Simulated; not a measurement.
## Ni₃Sb: frozen-core PAW against all-electron methods

```yaml
crystal:
  lattice:
    - [0.00000, 2.93205, 2.93205]
    - [2.93205, 0.00000, 2.93205]
    - [2.93205, 2.93205, 0.00000]
  atoms:
    - { symbol: Ni, position: [0.50000, 0.50000, 0.50000] }
    - { symbol: Ni, position: [0.25000, 0.25000, 0.25000] }
    - { symbol: Ni, position: [0.75000, 0.75000, 0.75000] }
    - { symbol: Sb, position: [0.00000, 0.00000, 0.00000] }
```

Atoms are numbered in the order listed.

The conventional cell has a = 5.864 Å, b = 5.864 Å, c = 5.864 Å, α = 90.00°, β = 90.00°, γ = 90.00°. Around Ni (atom 1) lie 8 Ni at 2.54 Å. Ni (atom 2) has 4 Ni at 2.54 Å and 4 Sb at 2.54 Å as nearest neighbours. Sb (atom 4) is surrounded by 8 Ni at 2.54 Å.

Structure from Materials Project entry mp-10260 (possibly hypothetical), not relaxed further.

Spin polarisation is left out, and whether a magnetic state lies lower isn't shown here.

Spin–orbit coupling is left out, though it moves levels of the heavy atoms by tenths of an eV or more.

All numbers are computed: DFT, PBE, PAW with the program's default frozen-core files, scalar-relativistic; DFT, PBE, all-electron LAPW, scalar-relativistic.

For PAW: a Γ-centred 11×11×11 k mesh, Fermi–Dirac smearing of 0.05 eV, cutoff 420 eV, no spin polarisation. LAPW targets a basis error of 1 meV/atom. The runs share mesh, smearing and spin set-up. Plane-wave (PAW) pressures include the program's estimate of the Pulay term.

Stress and pressure are positive in compression.

Levels count from the Fermi level.

PAW results:

```csv
quantity,PAW
pressure (GPa),6.66
highest filled level at X (eV),-0.600
lowest empty level at X (eV),2.023
highest filled level at K (eV),-0.433
lowest empty level at K (eV),2.432
highest filled level at U (eV),-0.433
lowest empty level at U (eV),2.432
```

(1) What does all-electron LAPW give for the same quantities?

Answers

(1) 
| quantity | LAPW |
| --- | --- |
| pressure (GPa) | 6.65 |
| highest filled level at X (eV) | -0.600 |
| lowest empty level at X (eV) | 2.024 |
| highest filled level at K (eV) | -0.433 |
| lowest empty level at K (eV) | 2.434 |
| highest filled level at U (eV) | -0.433 |
| lowest empty level at U (eV) | 2.434 |

Of two timed runs behind this (inputs of 4 atoms), the shorter needed 51 s of wall time and the longer 2.1 min, on one thread (processor not recorded). Launch command: `dft run input.yaml --threads 1 --pin off --max-ram 3072MiB --backend cpu --events-out ev --progress --plain --runs-dir out`. The program was a development build.
